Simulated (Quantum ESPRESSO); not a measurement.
## HgS under changes of volume

One of the cells (21.736 Å³/atom); the others are scaled copies at fixed shape and fractional positions:

```
CELL_PARAMETERS angstrom
0.00000 2.79076 2.79076
2.79076 0.00000 2.79076
2.79076 2.79076 0.00000
ATOMIC_POSITIONS crystal
Hg 0.00000 0.00000 0.00000
S 0.50000 0.50000 0.50000
```

Measurements of this composition are mostly on another form, of space group No. 152.

* Program: Quantum ESPRESSO 7.5
* Functional: PBEsol
* Potentials or basis: GBRV 1.5 PBEsol
* Cutoff: 612 eV
* Density cutoff: 4898 eV
* k mesh: 8 × 8 × 8
* Occupations: fermi-dirac, width 0.05 eV
* Spin: no spin polarisation

```csv
volume (Å³/atom),energy over the lowest point (meV/atom),pressure (GPa)
20.431,0.00,-0.5
20.866,3.64,-2.1
21.301,11.32,-3.5
21.736,22.56,-4.7
22.170,36.91,-5.8
22.605,53.96,-6.7
23.040,?,?
```

**Question.** What does the run at 23.040 Å³/atom give?

**Answer.** Energy over the lowest point 73.38 meV/atom; pressure -7.5 GPa.

Worked out: A Birch-Murnaghan fit of order 3 (a polynomial in V^(-2/3)) to the other rows has its minimum at 20.30 Å³/atom, just outside them, with B0 = V·E''(V) = 83 GPa and B' = 5.2. It gives 73.40 meV/atom at 23.040 Å³/atom, against the run's 73.38, and -dE/dV = -7.6 GPa, against -7.5.

Energies are extrapolated to zero smearing.

Timing: 7 timed runs behind this (PBEsol single point; inputs of 2 atoms) took 11 to 17 s of wall time each (median 12 s), on 2 MPI ranks of Intel Xeon Platinum 8259CL (Skylake/Cascade Lake). Launch command: `OMP_NUM_THREADS=1 mpirun -n 2 pw.x -nk 2 -in pw.in > pw.out`. The hosts were shared, so the times are rough.
